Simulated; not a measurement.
MnV: pressure against volume

MnV, Pm-3m, a = 2.837 Å. The structure is a COD entry; whether it is the stable form wasn't checked. The program: PBEsol, PAW, 420 eV, Γ-centred 14×14×14 mesh on 2 atoms, Gaussian smearing 0.10 eV; no spin polarisation. Symmetry fixes shape and atoms, so the cell is only scaled; pressure is positive in compression.

| V (Å³/atom) | P (GPa) |
| --- | --- |
| 10.047 | ? |
| 10.389 | 30.40 |
| 10.732 | 18.68 |
| 11.074 | 8.64 |
| 11.417 | 0.04 |
| 11.759 | -7.33 |
| 12.102 | -13.63 |
| 12.558 | -20.62 |

Q: Take V0 = 11.417 Å³/atom, count pressures from its P0 = 0.04 GPa, fit the third-order Birch–Murnaghan form to the other rows, and predict the missing pressure.

A: With the Eulerian strain f = ½[(V0/V)^(2/3) − 1] and y = (P − P0)/[3f(1 + 2f)^(5/2)], the form is the line y = B0 + 1.5 B0 (B0′ − 4) f. Rows (f, y): 0.03246, 266.4; 0.02106, 266.1; 0.01027, 265.3; -0.00974, 264.9; -0.01905, 263.6; -0.03076, 262.4. Means f = 0.0007067, y = 264.78; Σ(Δf)² = 0.003004, ΣΔfΔy = 0.1802; the slope is their ratio. y = 264.7 + 60.00 f GPa, so B0 = 264.7 GPa and B0′ = 4 + 2 × (60.00)/(3 × 264.7) = 4.15. At V = 10.047, f = 0.04448, y = 267.37 and P = 44.19 GPa. The run gave 44.09 GPa, so the fit is 0.10 GPa too high, a small miss on the scale of the series.

Wall time of the runs with 2 atoms in the input, where recorded: PBEsol single point (7 runs), 2.7 to 3.7 s each on one thread; PBEsol cell relaxation, 3.1 s on 4 threads. They ran on Arm Neoverse V1. Each time covers all that its run computed. The hosts were shared, so the times are rough. The program was a development build.
